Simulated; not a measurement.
Method: DFT PBE, scalar-relativistic, plane waves, PAW. All cells share a 420 eV cutoff and Γ-centred k meshes spaced at most about 0.3 Å⁻¹ (about 0.25 or finer for metals, 2π included). No spin polarisation.

These are static total energies at zero pressure.

Question: Which of these relaxed structures of GeMo3 is the lowest in energy?
A.

Space group P6_3/mmc (No. 194). a = 5.514 Å, b = 5.514 Å, c = 4.686 Å, α = 90.00°, β = 90.00°, γ = 120.00°
```
atom  site  symmetry       x       y       z
  Ge    2c      -6m2  0.3333  0.6667  0.2500
  Mo    6h       mm2  0.8360  0.6720  0.2500
```

B.

Space group Pm-3n (No. 223). a = 4.959 Å, b = 4.959 Å, c = 4.959 Å, α = 90.00°, β = 90.00°, γ = 90.00°
| atom | site | symmetry | x | y | z |
| --- | --- | --- | --- | --- | --- |
| Ge | 2a | m-3. | 0.0000 | 0.0000 | 0.0000 |
| Mo | 6c | -4m.2 | 0.2500 | 0.0000 | 0.5000 |

C.

Space group Pm-3m (No. 221). a = 3.953 Å, b = 3.953 Å, c = 3.953 Å, α = 90.00°, β = 90.00°, γ = 90.00°
```tsv
atom	site	symmetry	x	y	z
Ge	1a	m-3m	0.0000	0.0000	0.0000
Mo	3c	4/mm.m	0.0000	0.5000	0.5000
```

D.

Space group Fm-3m (No. 225). a = 6.272 Å, b = 6.272 Å, c = 6.272 Å, α = 90.00°, β = 90.00°, γ = 90.00°
```csv
atom,site,symmetry,x,y,z
Ge,4a,m-3m,0.0000,0.0000,0.0000
Mo,8c,-43m,0.2500,0.7500,0.7500
Mo,4b,m-3m,0.5000,0.0000,0.0000
```

Answer: B. The next of these, A, lies 179 meV/atom higher. Forms: B A15 type, Pm-3n; A Ni3Sn (D0_19) type, P6_3/mmc; D BiF3 (D0_3) type, Fm-3m; C Cu3Au (L1_2) type, Pm-3m. Counting Mo atoms around Ge (those within 1.25 times the shortest such distance or 1.15 times the sum of covalent radii; a plus sign parts nearer from farther groups): B has Ge 12; A has Ge 12; D has Ge 8+6; C has Ge 12. Origin: A, C and D, invented; B, reached from a Materials Project cell.

Cells relaxed within their symmetry can be saddle points. Some candidate types were left out of the draw beforehand, so a known form may be missing.
